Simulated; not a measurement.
**AlCu3: how the energy converges with the cutoff**

AlCu3, P1, a = 4.160 Å, b = 5.005 Å, c = 4.452 Å, α, β, γ = 90.1°, 89.9°, 89.7°. The program: PBE, PAW, cutoff varied, Γ-centred 8×6×6 mesh on 8 atoms, Gaussian smearing 0.10 eV; no spin polarisation. Single points at one geometry with displaced atoms, the cutoff alone changed; ΔE is the energy at zero smearing over the run at 600 eV. The runs up to 350 eV lie under the cutoff recommended for these PAW datasets.

| cutoff (eV) | ΔE (meV/atom) |
| --- | --- |
| 200 | 11650.90 |
| 250 | 1923.49 |
| 300 | 221.35 |
| 350 | ? |
| 420 | 2.56 |

**Question.** Assume ΔE falls exponentially with the cutoff, fit y = ln ΔE against x, the cutoff in eV, to the other rows, and predict the missing value.

**Answer.** y = 9.363, 7.562, 5.400, 0.940. Means x = 292.5, y = 5.8163; Σ(Δx)² = 26675, ΣΔxΔy = -1027; the slope is their ratio. y = 17.08 − 0.03850 x, a factor of ten per 60 eV. At 350 eV this gives ΔE = 36.78 meV/atom. The run gave 15.52, a ratio of 2.37. Between neighbouring rows the decay runs from a factor of ten per 43 eV to one per 89 eV, so one exponential is only a rough guide. The fast fall gives way to a slow tail.

7 further runs of this set didn't finish or converge.

Cost: 6 runs of about 12 core-minutes in all, on AMD EPYC (Zen 3) (shared hosts).